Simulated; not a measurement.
## Sr$_{2}$CaWO$_{6}$ (P2_1/c)

Computed with DFT PBE+U, scalar-relativistic, plane waves, PAW.

Settings: cutoff 420 eV, Γ-centred mesh 6×4×4 on the computed 20-atom cell, Gaussian smearing of 0.02 eV; U_eff W 6.20 eV on the d shells (Löwdin-orthogonalised atomic orbitals); no spin polarisation.

The structure is relaxed at this level of theory with its symmetry kept.

```xyz
20
Lattice="5.7997 0.0000 -0.0093 0.0000 5.9348 0.0000 -5.8080 0.0000 8.2707" Properties=species:S:1:pos:R:3 pbc="T T T"
Sr   -2.8474    0.2598    6.2152
Sr   -0.0649    3.2272    6.1816
Sr    2.8391    5.6750    2.0462
Sr    0.0566    2.7076    2.0798
Ca    2.8998    2.9674   -0.0047
Ca   -0.0042    0.0000    4.1307
W    -2.9040    2.9674    4.1354
W     0.0000    0.0000    0.0000
O     3.3935    3.1460    2.2563
O    -0.4979    0.1786    1.8698
O    -3.4018    2.7888    6.0052
O     0.4895    5.7562    6.3916
O    -1.3442    1.8604    4.4710
O    -1.5681    4.8278    7.9258
O     1.3359    4.0743    3.7904
O     1.5598    1.1069    0.3356
O    -1.8482    4.5549    4.5466
O    -1.0641    1.5875    7.8502
O     1.8399    1.3799    3.7148
O     1.0558    4.3473    0.4112
```

| Property | Result |
| --- | --- |
| Space group | P2_1/c (No. 14) |
| Volume per atom | 14.22 Å³ |
| Kohn–Sham band gap | 3.33 eV, indirect from (0.042, 0.385, 0.250) to Γ |
| Löwdin character of the top 1 eV of the valence band | O 2p 95 % |
| Löwdin character of the lowest 1 eV of the conduction band | W 5d 61 %, O 2p 27 %, unprojected 8 % |
| Electron masses at the edge by Cartesian direction of the standard setting (m_e; degenerate bands sorted by energy; no spin-orbit coupling) | x: 0.97; y: 0.79; z: 1.7 |
| Hole masses at the edge by Cartesian direction of the standard setting (m_e; degenerate bands sorted by energy; no spin-orbit coupling) | x: 3.1; y: 4.8; z: 8.3 |
| Bulk modulus | 114 GPa |
| Its pressure derivative | 4.8 |

Spin-orbit coupling is left out, which matters for the bands of heavy elements.

Cost: 11 runs of about 48 core-minutes in all, on Intel Xeon 6975P-C (Granite Rapids) (shared hosts).